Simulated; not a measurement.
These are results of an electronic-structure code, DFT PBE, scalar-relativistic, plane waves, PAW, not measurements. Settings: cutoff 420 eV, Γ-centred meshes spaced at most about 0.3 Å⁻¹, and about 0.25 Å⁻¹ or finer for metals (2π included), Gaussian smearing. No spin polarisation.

These are static total energies at zero pressure.

Two relaxed structures of Nb2C:

1.

```cif
data_structure
_symmetry_space_group_name_H-M 'Pnma'
_symmetry_Int_Tables_number 62
_cell_length_a 10.9650
_cell_length_b 3.0999
_cell_length_c 4.9886
_cell_angle_alpha 90.000
_cell_angle_beta 90.000
_cell_angle_gamma 90.000
_cell_volume 169.57
loop_
_atom_site_label
_atom_site_type_symbol
_atom_site_symmetry_multiplicity
_atom_site_Wyckoff_symbol
_atom_site_fract_x
_atom_site_fract_y
_atom_site_fract_z
_atom_site_occupancy
Nb1 Nb 4 c 0.29613 0.75000 0.73692 1
Nb2 Nb 4 c 0.54519 0.25000 0.75463 1
C1 C 4 c 0.37518 0.25000 0.99174 1
```

2.

```cif
data_structure
_symmetry_space_group_name_H-M 'Pmmm'
_symmetry_Int_Tables_number 47
_cell_length_a 3.0885
_cell_length_b 3.2756
_cell_length_c 8.2204
_cell_angle_alpha 90.000
_cell_angle_beta 90.000
_cell_angle_gamma 90.000
_cell_volume 83.16
loop_
_atom_site_label
_atom_site_type_symbol
_atom_site_symmetry_multiplicity
_atom_site_Wyckoff_symbol
_atom_site_fract_x
_atom_site_fract_y
_atom_site_fract_z
_atom_site_occupancy
Nb1 Nb 2 q 0.00000 0.00000 0.27608 1
Nb2 Nb 1 e 0.00000 0.50000 0.00000 1
Nb3 Nb 1 h 0.50000 0.50000 0.50000 1
C1 C 2 t 0.50000 0.50000 0.21265 1
```

Question: Which would you expect to be lower, and how large is the difference?

Answer: Cell 1 is lower, by 0.32 eV/atom. Cell 1 has space group Pnma (No. 62), 14.1 Å³/atom and no gap on its mesh; cell 2 has space group Pmmm (No. 47), 13.9 Å³/atom and no gap. Counting C atoms around Nb (those within 1.25 times the shortest such distance or 1.15 times the sum of covalent radii; a slash parts the counts of unlike sites), cell 1 has Nb 3 and cell 2 has Nb 2/4. In cell 1, Nb on its first site has 3 C at 2.18–2.24 Å and 12 Nb at 3.01–3.16 Å; around Nb on its second site lie 3 C at 2.18–2.21 Å and 12 Nb at 3.01–3.16 Å; C has 6 Nb at 2.18–2.24 Å. In cell 2, Nb on a site of symmetry mm2 is surrounded by 4 C at 2.31 Å, 6 Nb at 2.80–2.91 Å, 2 Nb at 3.09 Å and 2 Nb at 3.28 Å; Nb on a site of symmetry mmm has 4 C at 2.33 Å, 4 Nb at 2.80 Å, 2 Nb at 3.09 Å and 2 Nb at 3.28 Å; C is surrounded by 7 Nb at 2.31–2.36 Å; 1 more site not described. Origin: cell 1, reached from a Materials Project cell; cell 2, invented, then shaken at random and relaxed again.

Cells relaxed within their symmetry can be saddle points.

The preference for the Pnma cell fits the usual bonding of early transition-metal carbides, in which carbon sits in octahedral holes of a close-packed metal lattice and its 2p states mix strongly with the metal d states. There carbon has six Nb neighbours at 2.18–2.24 Å, whereas in the Pmmm cell it has seven at 2.31–2.36 Å. The extra neighbour probably doesn't make up for the weaker overlap at longer distances. Packing density doesn't explain the order, since the less stable cell is slightly the denser one. Its shorter Nb–Nb contacts, down to 2.80 Å, may strengthen metal–metal bonding, but evidently not enough to offset the less favourable carbon site. The lack of a gap in both cells is expected, as Nb keeps partly filled d states at this carbon content.

The difference of 0.32 eV/atom measures the cost of a different metal framework and carbon site, not of rearranging carbon among the octahedral holes; such orderings could lie much closer in energy to the Pnma cell.
